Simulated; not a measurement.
Geometry optimisation: input, command and trajectory.

```yaml
crystal:
  lattice:
    - [1.4630148024, 0.84467199, 4.8730903326]
    - [-1.4630148024, 0.84467199, 4.8730903326]
    - [0.0, -1.68934398, 4.8730903326]
  atoms:
    - { symbol: Li, position: [0.0, 0.0, 0.0] }
    - { symbol: Co, position: [0.5, 0.5, 0.5] }
    - { symbol: O, position: [0.236881236, 0.236881236, 0.236881236] }
    - { symbol: O, position: [0.763118764, 0.763118764, 0.763118764] }
basis:
  ecutwfc: 420
kpoints:
  mp_grid: { grid: [12, 12, 12] }
hamiltonian:
  xc: pbe
scf:
  occupations: { method: gaussian, width: 0.02 }
output:
  forces: true
  stress: true
  eigenvalues: true
  write_density: true
  write_potential: true
  elf: true
  volumetric_format: npy
relax:
  adjacent_minimum: "off"
  f_tol: 0.01
  max_steps: 30
  cell: { stress_tol: 0.1, fix: [volume] }
```

```bash
dft run input.yaml --threads 1 --pin off --max-ram 2560MiB --backend cpu --events-out ev --progress --plain --runs-dir out
```

Method: DFT PBE, scalar-relativistic, plane waves, PAW.

The volume is held at 1.1 times that of the relaxed cell.

Of 4 frames 3 are shown, positions in Å and forces in eV/Å; the SCF threshold varies from step to step. Steps run on the plane waves of an earlier cell, with a Pulay correction in the pressure. The basis is chosen afresh for the last frame, the zero of the energies, and at times for earlier ones too; energy and pressure step there, also at an unchanged geometry. Spin polarisation was left out; whether the Co atoms would carry moments isn't shown by this run.

```xyz
4
Lattice="1.4630 0.8447 4.8731 -1.4630 0.8447 4.8731 0.0000 -1.6893 4.8731" Properties=species:S:1:pos:R:3:forces:R:3 pbc="T T T" step=1 free_energy_over_end_meV_per_atom=1.85 pressure_GPa=-12.73
Li    0.0000    0.0000    0.0000    0.0000    0.0000    0.0000
Co    0.0000    0.0000    7.3096    0.0000    0.0000    0.0000
O     0.0000    0.0000    3.4630    0.0000    0.0000   -0.3054
O     0.0000    0.0000   11.1562    0.0000    0.0000    0.3054
4
Lattice="1.4595 0.8426 4.8967 -1.4595 0.8426 4.8967 0.0000 -1.6853 4.8967" Properties=species:S:1:pos:R:3:forces:R:3 pbc="T T T" step=2 free_energy_over_end_meV_per_atom=0.45 pressure_GPa=-11.85
Li    0.0000    0.0000    0.0000    0.0000    0.0000    0.0000
Co    0.0000    0.0000    7.3450    0.0000    0.0000    0.0000
O     0.0000    0.0000    3.4697    0.0000    0.0000   -0.1601
O     0.0000    0.0000   11.2203    0.0000    0.0000    0.1601
4
Lattice="1.4583 0.8419 4.9050 -1.4583 0.8419 4.9050 0.0000 -1.6838 4.9050" Properties=species:S:1:pos:R:3:forces:R:3 pbc="T T T" step=4 free_energy_over_end_meV_per_atom=0.00 pressure_GPa=-11.00
Li    0.0000    0.0000    0.0000    0.0000    0.0000    0.0000
Co    0.0000    0.0000    7.3575    0.0000    0.0000    0.0000
O     0.0000    0.0000    3.4650    0.0000    0.0000    0.0046
O     0.0000    0.0000   11.2499    0.0000    0.0000   -0.0046
```

Time: 40 s on 1 thread of Arm Neoverse V1 (shared host), peak memory 0.41 GiB.